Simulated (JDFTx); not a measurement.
A run of JDFTx 1.7.0 (patched build) is set up as follows.

The input Na3Sb.in:

```
lattice \
   10.1194833974    -5.0597416987     0.0000000000 \
    0.0000000000     8.7637296954     0.0000000000 \
    0.0000000000     0.0000000000    17.9448392794
coords-type Lattice
ion Sb     0.6666666667     0.3333333333     0.7500000000 1
ion Sb     0.3333333333     0.6666666667     0.2500000000 1
ion Na     0.6666666667     0.3333333333     0.4170000000 1
ion Na     0.3333333333     0.6666666667     0.9170000000 1
ion Na     0.6666666667     0.3333333333     0.0830000000 1
ion Na     0.3333333333     0.6666666667     0.5830000000 1
ion Na     0.0000000000     0.0000000000     0.7500000000 1
ion Na     0.0000000000     0.0000000000     0.2500000000 1

ion-species pseudo/Sb.upf
ion-species pseudo/Na.upf
elec-cutoff 44 352
elec-ex-corr gga-PBEsol
kpoint-folding 6 6 3
elec-smearing Fermi 0.0018374661
elec-n-bands 53
electronic-SCF nIterations 100 energyDiffThreshold 1e-09
electronic-minimize nIterations 30 energyDiffThreshold 1e-7
converge-empty-states yes
forces-output-coords Cartesian

dump-name run.$VAR
dump End Ecomponents EigStats BandEigs Kpoints Forces Stress ElecDensity Dtot KEdensity
```

Potentials or basis: PseudoDojo-SR-PBEsol-0.4.1-standard with smoothed tails.

Run with:

```sh
$ jdftx -c 1 -i Na3Sb.in -o Na3Sb.out
```

(1) Predict the Loewdin charges.

(2) Estimate the band gap on the k mesh.

(3) Predict the largest force.

(4) Estimate the pressure.

## Answers

(1) Sb -1.37; Na +0.50 e.

(2) 0.38 eV, direct.

(3) 0.022 eV/Å.

(4) -0.4 GPa.

Caveat: spin-orbit coupling is left out, which moves the levels of the heavy elements.

The PBEsol single point behind this (8 atoms in its input) needed 14 min of wall time on one thread of Intel Xeon at 2.7 GHz. The host was shared, so the time is rough.
